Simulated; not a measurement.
Bands of LaN

```yaml
crystal:
  lattice:
    - [0.00000, 2.65030, 2.65030]
    - [2.65030, 0.00000, 2.65030]
    - [2.65030, 2.65030, 0.00000]
  atoms:
    - { symbol: La, position: [0.00000, 0.00000, 0.00000] }
    - { symbol: N, position: [0.50000, 0.50000, 0.50000] }
```

Atom numbers follow the list: La1, N2.

Structure from Materials Project entry mp-256 (possibly hypothetical), not relaxed further.

Spin–orbit coupling is left out, though it moves levels of the heavy atoms by tenths of an eV or more.

Method: DFT, r2SCAN, all-electron LAPW, scalar-relativistic.

The runs use a Γ-centred 12×12×12 k mesh, Fermi–Dirac smearing of 0.05 eV, basis error target 0.5 meV/atom, no spin polarisation.

Points in fractions of the reciprocal vectors of this cell: Γ (0, 0, 0), X (0.5, 0, 0.5), U (0.625, 0.25, 0.625), K (0.375, 0.375, 0.75), L (0.5, 0.5, 0.5), W (0.5, 0.25, 0.75). The path joins them by straight lines in the order Γ–X–U–K–Γ–L–W–X; legs that retrace an earlier one aren't tabulated. Energies are in eV from the top of the valence band.

Problem. Metal or insulator at this level of theory?

Solution. An insulator or semiconductor: gap 0.19 eV, direct at X (0.5, 0, 0.5) (so small a gap may close at points that the mesh and path miss).

Problem. Tabulate bands 15 to 20, counted from the lowest band of the run, along the path.

Solution. 
| k (1/Å) | point | band 15 | band 16 | band 17 | band 18 | band 19 | band 20 |
| --- | --- | --- | --- | --- | --- | --- | --- |
| 0.00 | Γ | -12.71 | -0.49 | -0.49 | -0.49 | 3.04 | 3.04 |
| 0.30 |  | -12.16 | -1.51 | -0.56 | -0.56 | 2.17 | 3.54 |
| 0.59 |  | -11.88 | -2.03 | -0.52 | -0.52 | 1.15 | 4.11 |
| 0.89 |  | -12.49 | -0.93 | -0.32 | -0.32 | 0.44 | 4.18 |
| 1.19 | X | -12.93 | -0.20 | -0.20 | 0.00 | 0.19 | 4.14 |
| 1.29 |  | -12.84 | -0.39 | -0.27 | -0.02 | 0.39 | 4.14 |
| 1.39 |  | -12.63 | -0.72 | -0.48 | -0.09 | 0.78 | 4.12 |
| 1.50 |  | -12.35 | -1.09 | -0.77 | -0.18 | 1.29 | 4.09 |
| 1.60 | U | -12.05 | -1.49 | -1.10 | -0.31 | 1.90 | 3.96 |
| 1.79 |  | -11.88 | -1.85 | -1.01 | -0.46 | 2.39 | 3.63 |
| 1.97 |  | -11.78 | -2.05 | -0.77 | -0.70 | 3.02 | 3.08 |
| 2.15 |  | -11.88 | -1.85 | -1.01 | -0.46 | 2.39 | 3.63 |
| 2.33 | K | -12.05 | -1.49 | -1.10 | -0.31 | 1.90 | 3.96 |
| 2.64 |  | -11.37 | -2.39 | -1.86 | -0.68 | 3.28 | 3.70 |
| 2.96 |  | -11.36 | -2.34 | -1.86 | -0.78 | 2.60 | 3.55 |
| 3.27 |  | -12.07 | -1.32 | -1.09 | -0.61 | 2.51 | 3.20 |
| 3.59 | Γ | -12.71 | -0.49 | -0.49 | -0.49 | 3.04 | 3.04 |
| 3.84 |  | -12.23 | -1.01 | -0.82 | -0.82 | 2.66 | 3.25 |
| 4.10 |  | -11.48 | -2.00 | -1.46 | -1.46 | 2.73 | 3.68 |
| 4.36 |  | -10.95 | -2.79 | -1.98 | -1.98 | 3.30 | 3.95 |
| 4.61 | L | -10.76 | -3.09 | -2.17 | -2.17 | 3.74 | 4.02 |
| 4.82 |  | -10.96 | -2.83 | -2.02 | -1.91 | 3.65 | 3.88 |
| 5.03 |  | -11.39 | -2.36 | -1.49 | -1.30 | 3.34 | 3.49 |
| 5.24 |  | -11.78 | -2.05 | -0.77 | -0.70 | 3.02 | 3.08 |
| 5.45 | W | -11.93 | -1.93 | -0.46 | -0.46 | 2.91 | 2.91 |
| 5.60 |  | -12.07 | -1.70 | -0.54 | -0.31 | 2.06 | 3.59 |
| 5.75 |  | -12.41 | -1.12 | -0.53 | -0.16 | 1.24 | 3.97 |
| 5.90 |  | -12.77 | -0.49 | -0.38 | -0.04 | 0.56 | 4.12 |
| 6.05 | X | -12.93 | -0.20 | -0.20 | 0.00 | 0.19 | 4.14 |

Kohn–Sham gaps of semilocal functionals usually fall short of measured ones.

Timing: the run behind this (2 atoms in its input) needed 20 s of wall time on one thread (processor not recorded). Command: `dft run input.yaml --threads 1 --pin off --max-ram 2048MiB --backend cpu --events-out ev --progress --plain --runs-dir out`. The program was a development build.
